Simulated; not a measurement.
# AgI (Fm-3m): a series of runs

Runs on AgI. Level: LDA. Tasks: single point, equation of state, band structure.

Everything below comes from runs of the program. Logs are shortened: lines on timing, memory, paths and dates and some standing lists are left out, and cuts for length are marked.

### 1 Starting point

Symmetry: Fm-3m, No. 225, cubic system. Conventional cell: a = 6.169 Å, b = 6.169 Å, c = 6.169 Å, α = 90.00°, β = 90.00°, γ = 90.00°. I (site symmetry m-3m) is surrounded by 6 Ag at 3.08 Å. Around Ag (site symmetry m-3m) lie 6 I at 3.08 Å.

Measurements of this composition are mostly on another form, of space group No. 229.

### 2 Single point, LDA, 27.59 Å³/atom (volume scaled by 0.94)

Input file input.yaml:

```yaml
crystal:
  lattice:
    - [0.0, 3.0215333523, 3.0215333523]
    - [3.0215333523, 0.0, 3.0215333523]
    - [3.0215333523, 3.0215333523, 0.0]
  atoms:
    - { symbol: I, position: [0.5, 0.5, 0.5] }
    - { symbol: Ag, position: [0.0, 0.0, 0.0] }
kpoints:
  mp_grid: { grid: [8, 8, 8] }
scf:
  occupations: { method: fermi_dirac, width: 0.05 }
hamiltonian:
  xc: lda
  pseudopotentials: { kind: all_electron, lapw: { basis_error: 0.001 } }
output:
  forces: true
  stress: true
  eigenvalues: true
```

Potentials or basis: all-electron LAPW, scalar-relativistic.

The run is started by

```bash
$ dft run input.yaml --threads 1 --pin off --max-ram 3072MiB --backend cpu --events-out ev --progress --plain --runs-dir out
```

Standard output:

```text
Warning: RAYON_NUM_THREADS=1 ignored (pool sized by the plan → 1); use --threads N
LAPW: plane waves up to 7.374 Å⁻¹, error target 1.0e-3 eV per atom; small_component_spin mean_spin; Ag in spheres of 1.540 Å, 19 of its electrons in bands, Dirac shells []; I in spheres of 1.482 Å, 25 of its electrons in bands, Dirac shells [] (how accurate: hamiltonian.pseudopotentials.lapw.basis_error, Limitations)
Engine: dft, x86_64-unknown-linux-gnu
Pseudopotentials: kind: all_electron
Pseudopotential: I, LAPW, valence charge 25, lapw/all_electron/scalar/gaussian/I, Koelling and Harmon's equation, gaussian nucleus
Pseudopotential: Ag, LAPW, valence charge 19, lapw/all_electron/scalar/gaussian/Ag, Koelling and Harmon's equation, gaussian nucleus
Functional definition: SPW92
  exchange = slater_x
  correlation = pw_c
Crystal: 2 atoms, lattice volume = 55.171 Å³
Basis set: ecut = 207.19284540673135 eV, 339 PW (Γ), exchange–correlation at level 2
Bands: 27, of which v1, the nominal top of the filled ones, is band 22 counted from 1 (21 counted from 0)
Symmetry: 48 space group operations
Space group: Fm-3m (ITA 225), of the structure as read, at distance tolerance 3.8e-5 Å
k-points: 29 of 512
Non-local potential: I, projectors of the file, none
Non-local potential: Ag, projectors of the file, none
Initial density: superposition of atomic densities (chi_scale 0.1, normalization cell, long waves kept (reshape's long-wave potential 0.00 eV rms))
Initial wavefunctions: plane waves of lowest kinetic energy (no species holds an atomic orbital)
Functional: x = slater, c = lda
iter 1 solved again at ethr=2.20e-4 eV; its pass at ethr=1.00e-1 eV (dr2=9.66e-2 eV) is discarded
SCF iter   1: F=—  HF=-338009.334858 eV  |F-HF|=—  |Δ(HF+E_count)|=         —  Δρ=9.83e-3  dr2=9.74e-2  ethr=2.20e-4  ⟨swp⟩=3.0  Hψ=5231  notcnv=0
preconditioner: auto → none  [insulator: Δε(μ)=0.330 eV  Ē_g=10.151 eV  σ=0.050 eV  W_gap=0.90  n_scr=14 (ndim 8)  ℏωp=21.2 eV  f_vac=0.059  D(μ)=0.04/eV (n_scr^D=0)  ε∞_Penn≈5.4]
iter 2 solved again at ethr=1.36e-5 eV; its pass at ethr=2.20e-4 eV (dr2=5.96e-3 eV) is discarded
SCF iter   2: F=—  HF=-338009.267721 eV  |F-HF|=—  |Δ(HF+E_count)|=   6.71e-2  Δρ=2.99e-3  dr2=5.97e-3  ethr=1.36e-5  ⟨swp⟩=2.0  Hψ=4108  notcnv=0
SCF iter   3: F=—  HF=-338009.232711 eV  |F-HF|=—  |Δ(HF+E_count)|=   3.50e-2  Δρ=2.12e-3  dr2=2.20e-3  ethr=1.36e-5  ⟨swp⟩=3.0  Hψ=2479  notcnv=0
SCF iter   4: F=—  HF=-338009.231581 eV  |F-HF|=—  |Δ(HF+E_count)|=   1.13e-3  Δρ=4.51e-4  dr2=8.07e-5  ethr=5.00e-6  ⟨swp⟩=2.0  Hψ=2263  notcnv=0
SCF iter   5: F=—  HF=-338009.231578 eV  |F-HF|=—  |Δ(HF+E_count)|=   3.23e-6  Δρ=4.52e-5  dr2=1.10e-6  ethr=1.83e-7  ⟨swp⟩=2.0  Hψ=2263  notcnv=0
SCF iter   6: F=—  HF=-338009.231578 eV  |F-HF|=—  |Δ(HF+E_count)|=   2.41e-7  Δρ=5.78e-6  dr2=2.89e-8  ethr=2.51e-9  ⟨swp⟩=2.0  Hψ=2263  notcnv=0
SCF iter   7: F=-338009.231578 eV  HF=-338009.231578 eV  |F-HF|=1.86e-9  |Δ(HF+E_count)|=   5.06e-8  Δρ=9.26e-7  dr2=3.05e-10  ethr=6.58e-11  ⟨swp⟩=2.1  Hψ=2265  notcnv=0
SCF 1 converged in 7 iterations: F = -338009.231578 eV  dr2 = 3.05e-10
SCF converged after 7 iterations
Free energy (F): -338009.231578 eV
Harris-Foulkes:  -338009.231578 eV  (|F-HF|=1.86e-9)
Internal energy: -338009.231200 eV  (E = F + TS)
E sigma→0 (E₀):  -338009.231389 eV
Entropy (-TS):   -0.000378 eV (-0.189 meV/atom)
Fermi energy:    11.425548 eV
--- Per-component energies (eV) ---
  E_band       = -1615.068894
  E_kinetic    = 355788.982885
  E_xc         = -8714.129118
  E_electrostatic = -685084.084967  (all electrons and nuclei)
  E_smearing   = -0.000378  (= −TS)
  E_closure    = 0.000000  (closes the sum)
  E_atoms      = -338003.237670  (free atoms, spherical and without spin; not in F)
  Σ components = -338009.231578   (vs F -338009.231578, Δ=0.00e0)
  Basis errors (estimates in eV, not in F): energy 3.1e-4 per atom: plane waves 3.1e-4 (1.7e-4 summed), levels above the bands 1.7e-76, relativity 2.7e-9, radial functions 7.4e-6, core shells 7.7e-8; eigenvalues (radial functions only) 2.2e-6; not estimated: angular momenta, meshes, grids; target (lapw.basis_error) 1.0e-3; muffin-tin radii Ag 1.540 Å, I 1.482 Å
--- Forces (eV/Å), atoms counted from 1 ---
  atom   1  I     -0.00000000     0.00000000     0.00000000
  atom   2  Ag     0.00000000    -0.00000000     0.00000000
  max |Σ_I F_I| component: 3.22e-30 eV/Å
--- Stress (GPa, compression-positive) ---
       -3.310298       0.000000      -0.000000
        0.000000      -3.310298      -0.000000
       -0.000000      -0.000000      -3.310298
  P = ⅓ Tr σ = -3.3103 GPa (-33.103 kbar)
--- Band table (eV; the first three rows and the last of 29) ---
  k-point 0: bands = ["-163.3491", "-110.5410", "-110.5410", "-110.5410", "-79.3461", "-42.9339", "-42.9339", "-42.9339", "-33.6195", "-33.6195", "-33.6175", "-33.6175", "-33.6175", "-2.0676", "7.7771", "7.7771", "7.8238", "7.8238", "7.8238", "9.7542", "9.7542", "9.7542", "11.9793", "19.3613", "19.3613", "19.3613", "20.1499"]
  k-point 1: bands = ["-163.3491", "-110.5410", "-110.5410", "-110.5410", "-79.3461", "-42.9341", "-42.9340", "-42.9340", "-33.6195", "-33.6195", "-33.6174", "-33.6174", "-33.6174", "-1.9839", "7.5831", "7.5831", "7.6946", "7.8531", "7.8531", "8.9992", "10.0140", "10.0140", "12.9161", "18.1470", "18.9342", "18.9342", "20.0746"]
  k-point 2: bands = ["-163.3491", "-110.5410", "-110.5410", "-110.5410", "-79.3461", "-42.9343", "-42.9340", "-42.9340", "-33.6194", "-33.6194", "-33.6174", "-33.6173", "-33.6173", "-1.7671", "6.9929", "7.2228", "7.2228", "7.9361", "7.9361", "8.4419", "10.5380", "10.5380", "14.1176", "17.1444", "17.6922", "17.6922", "20.0114"]
  k-point 28: bands = ["-163.3491", "-110.5410", "-110.5410", "-110.5410", "-79.3461", "-42.9345", "-42.9345", "-42.9343", "-33.6196", "-33.6192", "-33.6172", "-33.6172", "-33.6167", "-1.3135", "6.8385", "7.1484", "7.1484", "8.1517", "8.2441", "8.4629", "8.4629", "9.0533", "14.2137", "16.9872", "18.1078", "18.1078", "22.4602"]
```

Wall time 5.9 s (1 thread of Intel Xeon Platinum 8488C (Sapphire Rapids), shared host); peak memory 0.36 GiB.

What came out:

```
Free energy            : -338009.2316 eV
Pressure               : -3.3 GPa
Band gap on the k mesh : 0.36 eV, indirect (least direct gap 2.23 eV)
```

Caveat: spin-orbit coupling is left out, which moves the levels of the heavy elements.

### 3 Single point, LDA, 28.17 Å³/atom (volume scaled by 0.96)

Changes to input.yaml since step 2:

```diff
@@ -2,5 +2,5 @@
   lattice:
-    - [0.0, 3.0215333523, 3.0215333523]
-    - [3.0215333523, 0.0, 3.0215333523]
-    - [3.0215333523, 3.0215333523, 0.0]
+    - [0.0, 3.0428124573, 3.0428124573]
+    - [3.0428124573, 0.0, 3.0428124573]
+    - [3.0428124573, 3.0428124573, 0.0]
   atoms:
```

Potentials or basis: all-electron LAPW, scalar-relativistic.

The run is started by

```bash
$ dft run input.yaml --threads 1 --pin off --max-ram 3072MiB --backend cpu --events-out ev --progress --plain --runs-dir out
```

It took 6.4 s on 1 thread of Intel Xeon Platinum 8488C (Sapphire Rapids), shared host; peak memory 0.35 GiB.

It converged, with:

```yaml
Free_energy: -338009.2046 eV
Pressure: -4.0 GPa
Band_gap_on_the_k_mesh: 0.41 eV, indirect (least direct gap 2.14 eV)
```

Caveat: spin-orbit coupling is left out, which moves the levels of the heavy elements.

### 4 Single point, LDA, 28.76 Å³/atom (volume scaled by 0.98)

Changes to input.yaml since step 3:

```diff
@@ -2,5 +2,5 @@
   lattice:
-    - [0.0, 3.0428124573, 3.0428124573]
-    - [3.0428124573, 0.0, 3.0428124573]
-    - [3.0428124573, 3.0428124573, 0.0]
+    - [0.0, 3.063798034, 3.063798034]
+    - [3.063798034, 0.0, 3.063798034]
+    - [3.063798034, 3.063798034, 0.0]
   atoms:
```

The run is started by

```bash
$ dft run input.yaml --threads 1 --pin off --max-ram 3072MiB --backend cpu --events-out ev --progress --plain --runs-dir out
```

Run time: 5.6 s. Hardware: 1 thread of Intel Xeon Platinum 8488C (Sapphire Rapids), shared host; peak memory 0.33 GiB.

The run converged. Its results:

- Free energy: -338009.1726 eV
- Pressure: -4.7 GPa
- Band gap on the k mesh: 0.47 eV, indirect (least direct gap 2.06 eV)

Caveat: spin-orbit coupling is left out, which moves the levels of the heavy elements.

### 5 Single point, LDA, 29.35 Å³/atom

Changes to input.yaml since step 4:

```diff
@@ -2,5 +2,5 @@
   lattice:
-    - [0.0, 3.063798034, 3.063798034]
-    - [3.063798034, 0.0, 3.063798034]
-    - [3.063798034, 3.063798034, 0.0]
+    - [0.0, 3.0845, 3.0845]
+    - [3.0845, 0.0, 3.0845]
+    - [3.0845, 3.0845, 0.0]
   atoms:
```

The run is started by

```bash
$ dft run input.yaml --threads 1 --pin off --max-ram 3072MiB --backend cpu --events-out ev --progress --plain --runs-dir out
```

It took 5.6 s on 1 thread of Intel Xeon Platinum 8488C (Sapphire Rapids), shared host; peak memory 0.34 GiB.

The run converged. Its results:

* Free energy: -338009.1363 eV
* Pressure: -5.2 GPa
* Band gap on the k mesh: 0.52 eV, indirect (least direct gap 1.99 eV)

Caveat: spin-orbit coupling is left out, which moves the levels of the heavy elements.

### 6 Single point, LDA, 29.93 Å³/atom (volume scaled by 1.02)

Changes to input.yaml since step 5:

```diff
@@ -2,5 +2,5 @@
   lattice:
-    - [0.0, 3.0845, 3.0845]
-    - [3.0845, 0.0, 3.0845]
-    - [3.0845, 3.0845, 0.0]
+    - [0.0, 3.1049277476, 3.1049277476]
+    - [3.1049277476, 0.0, 3.1049277476]
+    - [3.1049277476, 3.1049277476, 0.0]
   atoms:
```

Potentials or basis: all-electron LAPW, scalar-relativistic.

The run is started by

```bash
$ dft run input.yaml --threads 1 --pin off --max-ram 3072MiB --backend cpu --events-out ev --progress --plain --runs-dir out
```

Run time: 5.4 s. Hardware: 1 thread of Intel Xeon Platinum 8488C (Sapphire Rapids), shared host; peak memory 0.34 GiB.

It converged, with:

| Quantity | Value |
| --- | --- |
| Free energy | -338009.0963 eV |
| Pressure | -5.7 GPa |
| Band gap on the k mesh | 0.57 eV, indirect (least direct gap 1.92 eV) |

Caveat: spin-orbit coupling is left out, which moves the levels of the heavy elements.

### 7 Single point, LDA, 30.52 Å³/atom (volume scaled by 1.04)

Changes to input.yaml since step 6:

```diff
@@ -2,5 +2,5 @@
   lattice:
-    - [0.0, 3.1049277476, 3.1049277476]
-    - [3.1049277476, 0.0, 3.1049277476]
-    - [3.1049277476, 3.1049277476, 0.0]
+    - [0.0, 3.1250901811, 3.1250901811]
+    - [3.1250901811, 0.0, 3.1250901811]
+    - [3.1250901811, 3.1250901811, 0.0]
   atoms:
```

The run is started by

```bash
$ dft run input.yaml --threads 1 --pin off --max-ram 3072MiB --backend cpu --events-out ev --progress --plain --runs-dir out
```

Run time: 5.5 s. Hardware: 1 thread of Intel Xeon Platinum 8488C (Sapphire Rapids), shared host; peak memory 0.33 GiB.

It converged, with:

```
Free energy            : -338009.0533 eV
Pressure               : -6.1 GPa
Band gap on the k mesh : 0.61 eV, indirect (least direct gap 1.86 eV)
```

Caveat: spin-orbit coupling is left out, which moves the levels of the heavy elements.

### 8 Single point, LDA, 31.11 Å³/atom (volume scaled by 1.06)

Changes to input.yaml since step 7:

```diff
@@ -2,5 +2,5 @@
   lattice:
-    - [0.0, 3.1250901811, 3.1250901811]
-    - [3.1250901811, 0.0, 3.1250901811]
-    - [3.1250901811, 3.1250901811, 0.0]
+    - [0.0, 3.1449957508, 3.1449957508]
+    - [3.1449957508, 0.0, 3.1449957508]
+    - [3.1449957508, 3.1449957508, 0.0]
   atoms:
```

The run is started by

```bash
$ dft run input.yaml --threads 1 --pin off --max-ram 3072MiB --backend cpu --events-out ev --progress --plain --runs-dir out
```

Wall time 5 s (1 thread of Intel Xeon Platinum 8488C (Sapphire Rapids), shared host); peak memory 0.33 GiB.

Results (log left out):

```yaml
Free_energy: -338009.0076 eV
Pressure: -6.4 GPa
Band_gap_on_the_k_mesh: 0.66 eV, indirect (least direct gap 1.80 eV)
```

Caveat: spin-orbit coupling is left out, which moves the levels of the heavy elements.

### 9 Equation of state, LDA

Potentials or basis: all-electron LAPW, scalar-relativistic.

No new run: the results of the series are fitted here.

What came out:

- Equilibrium volume: 25.68 Å³/atom (rough: see the caveat)
- Bulk modulus: 56 GPa (rough)

Energy against volume, from the lowest point:
```
volume (Å³/atom)  energy (meV/atom)
          27.586               0.00
          28.173              13.49
          28.759              29.50
          29.346              47.64
          29.933              67.62
          30.520              89.14
          31.107             112.00
```

Caveat: the minimum lies near or beyond the end of the volumes run. The run has no spin-orbit coupling, so splittings on I are missing.

### 10 Band structure, LDA

Changes to input.yaml since step 8:

```diff
@@ -2,5 +2,5 @@
   lattice:
-    - [0.0, 3.1449957508, 3.1449957508]
-    - [3.1449957508, 0.0, 3.1449957508]
-    - [3.1449957508, 3.1449957508, 0.0]
+    - [0.0, 3.0845, 3.0845]
+    - [3.0845, 0.0, 3.0845]
+    - [3.0845, 3.0845, 0.0]
   atoms:
@@ -10,2 +10,13 @@
   mp_grid: { grid: [8, 8, 8] }
+  band_path:
+    path:
+      - [0.0, 0.0, 0.0]
+      - [0.5, 0.0, 0.5]
+      - [0.5, 0.25, 0.75]
+      - [0.375, 0.375, 0.75]
+      - [0.0, 0.0, 0.0]
+      - [0.5, 0.5, 0.5]
+      - [0.625, 0.25, 0.625]
+      - [0.5, 0.25, 0.75]
+    npoints: 12
 scf:
```

The run is started by

```bash
$ dft run input.yaml --threads 1 --pin off --max-ram 3072MiB --backend cpu --events-out ev --progress --plain --runs-dir out
```

It took 12 s on 1 thread of AMD EPYC 7R13 (Zen 3), shared host; peak memory 0.34 GiB.

The run converged. Its results:

```yaml
Free_energy: -338009.1363 eV
Pressure: -5.2 GPa
Band_gap_on_the_k_mesh: 0.52 eV, indirect (least direct gap 1.99 eV)
Band_gap_along_the_path: 0.52 eV, indirect (least direct gap 1.99 eV)
```

Levels at the corners of the path, in eV from the valence-band top:
| point | band 18 | band 19 | band 20 | band 21 | band 22 | band 23 | band 24 | band 25 | band 26 | band 27 |
| --- | --- | --- | --- | --- | --- | --- | --- | --- | --- | --- |
| Γ | -3.10 | -3.10 | -1.28 | -1.28 | -1.28 | 0.71 | 8.19 | 8.19 | 8.19 | 9.14 |
| X | -2.82 | -2.82 | -2.67 | -2.34 | -2.34 | 0.52 | 5.58 | 8.99 | 9.61 | 9.61 |
| W | -2.82 | -2.76 | -2.50 | -2.50 | -1.93 | 2.92 | 5.81 | 6.91 | 6.91 | 11.02 |
| K | -2.95 | -2.86 | -2.57 | -2.37 | -1.25 | 1.94 | 5.96 | 7.73 | 7.83 | 8.94 |
| Γ | -3.10 | -3.10 | -1.28 | -1.28 | -1.28 | 0.71 | 8.19 | 8.19 | 8.19 | 9.14 |
| L | -2.90 | -2.90 | -2.58 | 0.00 | 0.00 | 3.25 | 5.29 | 5.29 | 5.63 | 10.33 |
| U | -2.95 | -2.86 | -2.57 | -2.37 | -1.25 | 1.94 | 5.96 | 7.73 | 7.83 | 8.94 |
| W | -2.82 | -2.76 | -2.50 | -2.50 | -1.93 | 2.92 | 5.81 | 6.91 | 6.91 | 11.02 |

Caveat: spin-orbit coupling is left out, which moves the levels of the heavy elements. LDA gaps usually lie below the measured ones, often by a third to a half.
